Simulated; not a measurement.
Starting structure of a cell relaxation (symmetry kept):

```xyz
6
Lattice="0.0000 3.8475 3.8475 3.8475 0.0000 3.8475 3.8475 3.8475 0.0000" Properties=species:S:1:pos:R:3 pbc="T T T"
Sr    3.8475    3.8475    3.8475
Sr    5.7713    5.7713    5.7713
Rh    0.9619    0.9619    0.9619
Rh    0.9619    2.8856    2.8856
Rh    2.8856    2.8856    0.9619
Rh    2.8856    0.9619    2.8856
```

Computed with DFT r2SCAN, scalar-relativistic, plane waves, PAW.

Plane waves to 500 eV, a k mesh through Γ of 8×8×8 on the computed 6-atom cell and Gaussian smearing (0.10 eV); no spin polarisation.

Problem. What does it relax to?

Solution. The volume goes down by 0.04 Å³/atom to 18.95 Å³/atom, and the energy changes by under 0.1 meV/atom. Final structure:
```
CELL_PARAMETERS angstrom
0.00000 3.84511 3.84511
3.84511 0.00000 3.84511
3.84511 3.84511 0.00000
ATOMIC_POSITIONS crystal
Sr 0.50000 0.50000 0.50000
Sr 0.75000 0.75000 0.75000
Rh 0.12500 0.12500 0.12500
Rh 0.62500 0.12500 0.12500
Rh 0.12500 0.12500 0.62500
Rh 0.12500 0.62500 0.12500
```

Cost: 1 run of about 0.99 core-minutes, on Intel Xeon 6975P-C (Granite Rapids) (shared hosts).